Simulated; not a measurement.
**An input for SiC**

We look at SiC: a measured crystal structure (space group F-43m), with 2 atoms per cell. Source: COD entry 1010995, which need not be the ambient phase.

Theory: DFT, PBE, PAW, plane waves, scalar-relativistic.

```yaml
crystal:
  lattice:
    - [0.0, 2.174, 2.174]
    - [2.174, 0.0, 2.174]
    - [2.174, 2.174, 0.0]
  atoms:
    - { symbol: Si, position: [0.0, 0.0, 0.0] }
    - { symbol: C, position: [0.75, 0.75, 0.75] }
hamiltonian:
  xc: pbe
  pseudopotentials: { kind: paw }
basis:
  ecutwfc: 420
kpoints:
  mp_grid: { grid: [12, 12, 12] }
scf:
  occupations: { method: fermi_dirac, width: 0.1 }
  lower_state_search: "off"
  mixing: { algorithm: pulay2 }
output:
  forces: true
  stress: true
```

Gaps of semilocal functionals run low against measured ones.

The run was started with:
```sh
dft run input.yaml --threads 2 --pin off --max-ram 5120MiB --backend cpu --events-out ev --progress --plain --runs-dir out
```

Machine: 2 threads of Arm Neoverse V1 (shared host).

Does the program run this input?

No, it refuses it: YAML parse error: error: line 19 column 24: unknown variant `pulay2`, expected one of auto, anderson, broyden, msr1 [...]

What has to change?

The fault: unknown mixer pulay2. Name one of the mixers that the message lists, or leave the key out. Without it the same cell converges in 6 iterations, with a gap of 1.35 eV on the k-mesh.
